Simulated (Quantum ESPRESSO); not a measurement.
A run of Quantum ESPRESSO 7.5:

pw.in

```
&CONTROL
  calculation = 'scf'
  prefix = 'pwscf'
  outdir = './tmp'
  pseudo_dir = './pseudo'
  tprnfor = .true.
  tstress = .true.
  disk_io = 'nowf'
/
&SYSTEM
  ibrav = 0
  nat = 2
  ntyp = 2
  ecutwfc = 65
  nbnd = 24
  occupations = 'smearing'
  smearing = 'fd'
  degauss = 0.00367493
/
&ELECTRONS
  conv_thr = 4d-10
  electron_maxstep = 120
  mixing_beta = 0.5
/
ATOMIC_SPECIES
Hf   178.4900 Hf_ONCV_PBE-1.2.upf
S     32.0600 S_ONCV_PBE-1.2.upf
CELL_PARAMETERS angstrom
   3.3851959966    0.0000000000    0.0000000000
  -1.6925979983    2.9316657298    0.0000000000
   0.0000000000    0.0000000000    3.4292359600
ATOMIC_POSITIONS crystal
Hf     0.0000000000    0.0000000000    0.0000000000
S      0.6666666667    0.3333333333    0.5000000000
K_POINTS automatic
4 4 4 0 0 0
```

Potentials or basis: SG15 PBE 1.2.

Launch:

```console
$ OMP_NUM_THREADS=1 mpirun -n 2 pw.x -nk 2 -in pw.in > pw.out
```

Hardware: 2 MPI ranks on Arm Neoverse V2, on a shared host.

Problem. How long does it take, and how much memory?

Solution. Run time: 5.3 s on 2 MPI ranks on Arm Neoverse V2 (shared host), peak memory 0.12 GiB a rank. Counts: scf iterations 8, k pools 2, bands 24, k points 12, g dense 16317.
